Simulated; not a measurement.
Free-standing chains of the atoms of AgI, named by their start (strip: triangular double chain, ladder: square double chain); atoms and period are relaxed, and energies count from relaxed bulk AgI (F-43m, 36.45 Å³/atom, gap on the mesh 1.34 eV).

These are results of an electronic-structure code, DFT PBE, scalar-relativistic, plane waves, PAW, not measurements.

Cutoff 420 eV, Gaussian smearing of 0.05 eV, energies at zero smearing, symmetry of each start kept, collinear spin where a moment is listed.

```
          start atoms k mesh excess energy (eV per host atom) period (Å) gap on the mesh (eV) highest filled level or Fermi level under vacuum (eV)
   linear chain      2  1×1×13                             0.352       5.272                  2.06                                                   6.18
dimerised chain      2  1×1×13                             0.352       5.268                  2.07                                                   6.18
   zigzag chain      2  1×1×14                             0.294       4.986                  2.75                                                   6.14
   ladder chain      4  1×1×13                             0.103       4.801                  1.96                                                      -
   strip chain*      2  1×1×23                             0.294       4.987                  2.75                                                   6.14
```

Zero in every row: size of the moment (μB per cell).

* ends far from its start.

Spin-orbit coupling is left out, which matters for the bands of heavy elements. An odd mesh misses points on the zone edge, so a gap read on it can be too wide.

Each run keeps its start's symmetry and one magnetic start, so lower states can exist. Rows stand on unlike meshes and boxes, so starts that end alike can differ by a few hundredths of an eV per atom.

Timing: 6 timed runs behind this (PBE cell relaxation; inputs of 2 to 4 atoms) needed 12 s to 8.7 min of wall time each (median 71 s), on 2 threads of Arm Neoverse V1. Launch command: `dft run input.yaml --threads 2 --pin off --max-ram 5120MiB --backend cpu --events-out ev --progress --plain --runs-dir out`. The machines were shared with other jobs. The program was a development build.
